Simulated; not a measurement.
## LiPb: moving Pb off its site

LiPb, R-3m, a = 4.987 Å, c = 6.188 Å (as given, not relaxed at this level: -0.8 GPa). The structure is a COD entry; whether it is the stable form wasn't checked. The program: PBEsol, PAW, 420 eV, Γ-centred 12×12×12 mesh on 2 atoms, Gaussian smearing 0.15 eV; no spin polarisation.

```
Li Pb
1.0
     2.49350    1.43962    2.06267
    -2.49350    1.43962    2.06267
     0.00000   -2.87925    2.06267
Li Pb
1 1
Direct
  0.50000 0.50000 0.50000
  0.00000 0.00000 0.00000
```

Atom 2 (Pb) moves by x along the unit vector (0.000, -0.941, -0.337), with its periodic images; all else is held. y is the free energy of the cell over the start, F the force along the path summed over the moved atoms. Symmetry makes y even in x.

| x (Å) | y (meV) | F (eV/Å) |
| --- | --- | --- |
| -0.5000 | 229.0 | 1.06 |
| -0.2500 | 50.9 | 0.42 |
| 0.0000 | 0.0 | 0.00 |
| 0.0625 | 3.1 | -0.10 |
| 0.1250 | 12.4 | -0.20 |
| 0.1875 | 28.1 | -0.31 |
| 0.3125 | 81.3 | -0.55 |
| 0.3750 | 120.3 | -0.70 |
| 0.4375 | ? | ? |

**Question.** Fit y = c2 x² + c4 x⁴ to the energies of the other rows, give the force constant, and predict energy and force of the missing row.

**Answer.** Least squares on the rows shown. y = 779.15 x² + 547.04 x⁴. The force constant is 2 c2 = 1.56 eV/Å² (for all images moving together, not for a lone atom). The force −dy/dx at the missing row is -0.86 eV/Å (computed -0.87). At x = 0.4375 the fit asked for gives 169.2 meV. The run gave 169.1 meV, so the fit is 0.1 meV too high, within twice the rms miss on the fitted rows (0.06 meV).

Spin–orbit coupling is left out, which can shift energies with elements as heavy as these.

Run times: 9 of the runs behind this (PBEsol single point; inputs of 2 atoms) needed 6.1 to 40 s of wall time each (median 28 s), on one thread of Arm Neoverse V1. Launch command: `dft run input.yaml --threads 1 --pin off --max-ram 2560MiB --backend cpu --events-out ev --progress --plain --runs-dir out`. The hosts were shared with other jobs. The program was a development build.
